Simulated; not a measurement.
Al2O3:

```
Al O
1.0
     1.50084    0.86651    5.76671
    -1.50084    0.86651    5.76671
     0.00000   -1.73302    5.76671
Al O
2 3
Direct
  0.30674 0.30674 0.30674
  0.80706 0.80706 0.80706
  0.19349 0.19349 0.19349
  0.41788 0.41788 0.41788
  0.97183 0.97183 0.97183
```

Measurements of this composition are mostly on another form, of space group No. 167.

* Program: an electronic-structure code
* Task: single point
* Functional: PBE
* Potentials or basis: built-in PAW
* Cutoff: 420 eV (not typed: the program's choice for these potentials)
* k mesh: 10 × 10 × 10
* Occupations: fermi-dirac, width 0.05 eV
* Spin: no spin polarisation

On this cell: pressure 7.7 GPa; largest force 0.078 eV/Å; band gap on the k mesh 4.30 eV, direct.

The same run follows on a disturbed copy (atoms moved at random, drawn with an rms of 0.05 Å):

```
Al O
1.0
     1.50084    0.86651    5.76671
    -1.50084    0.86651    5.76671
     0.00000   -1.73302    5.76671
Al O
2 3
Direct
  0.30997 0.29926 0.30500
  0.81284 0.79465 0.81420
  0.18672 0.19547 0.19193
  0.42461 0.41543 0.41805
  0.96979 0.96083 0.98729
```

Task: What changes?

Result: The energy moves by +14.5 meV/atom; pressure 8.6 GPa; largest force 1.264 eV/Å; band gap on the k mesh 4.24 eV, direct.

Forces on the atoms (eV/Å):
```
Al  -0.118 -0.890  0.448
Al  -0.266  0.188 -0.640
O    0.357 -0.134  1.205
O   -0.010 -0.179 -0.728
O    0.038  1.016 -0.285
```

Stress tensor (GPa, compression positive):
```
13.24 -0.01  0.49
-0.01  6.16  0.11
 0.49  0.11  6.50
```

A k mesh can miss the band edges.

Cost: of two timed runs behind this (PBE single point; inputs of 5 atoms), the shorter took 5.2 s of wall time and the longer 12 s, on 2 threads of Intel Xeon at 2.7 GHz. Launch command: `dft run input.yaml --threads 2 --pin off --max-ram 5120MiB --backend cpu --events-out ev --progress --plain --runs-dir out`. The hosts were shared with other jobs. The program was a development build.
